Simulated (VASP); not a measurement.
## SrB6 under changes of volume

One of the cells (10.123 Å³/atom); the others are scaled copies at fixed shape and fractional positions:

```
Sr B
1.0
     4.13812    0.00000    0.00000
     0.00000    4.13812    0.00000
     0.00000    0.00000    4.13812
Sr B
1 6
Direct
  0.00000 0.00000 0.00000
  0.50000 0.79719 0.50000
  0.50000 0.20281 0.50000
  0.79719 0.50000 0.50000
  0.20281 0.50000 0.50000
  0.50000 0.50000 0.79719
  0.50000 0.50000 0.20281
```

```yaml
Program: VASP 6.6.1
Functional: LDA
Potentials_or_basis: VASP PAW LDA potentials, release 64 (Sr_sv, B)
Cutoff: 520 eV
k_mesh: 6 × 6 × 6
Occupations: gaussian, width 0.02 eV
Spin: no spin polarisation
```

```tsv
volume (Å³/atom)	energy over the lowest point (meV/atom)	pressure (GPa)	gap on the mesh (eV)	largest force (eV/Å)
9.718	9.18	7.3	0.12	0.218
9.921	2.28	3.5	0.11	0.105
10.123	0.00	0.0	0.11	0.002
10.326	1.94	-3.2	0.11	0.102
10.528	?	?	?	?
```

**Question.** What does the run at 10.528 Å³/atom give?

**Answer.** Energy over the lowest point 7.72 meV/atom; pressure -6.1 GPa; gap on the mesh 0.10 eV; largest force 0.197 eV/Å.

Worked out: A Birch-Murnaghan fit of order 2 (a polynomial in V^(-2/3)) to the other rows has its minimum at 10.13 Å³/atom with B0 = V·E''(V) = 165 GPa at fixed shape and positions, which overstates the stiffness. It gives 7.63 meV/atom at 10.528 Å³/atom, against the run's 7.72, and -dE/dV = -5.9 GPa, against -6.1. A straight line through the other rows of the gap, of slope -0.149 eV per unit of ln V, extrapolates to 0.11 eV, against the run's 0.10.

Energies are extrapolated to zero smearing.

A mesh can miss the band edges. Spin-orbit coupling on Sr is left out.

Run times: 5 timed runs behind this (LDA equation of state; inputs of 7 atoms) needed 14 to 16 s of wall time each (median 14 s), on 4 MPI ranks of AMD EPYC 7R43 (Zen 3). Launch command: `mpirun -np 4 vasp_std > vasp.out`. The hosts were shared, so the times are rough.
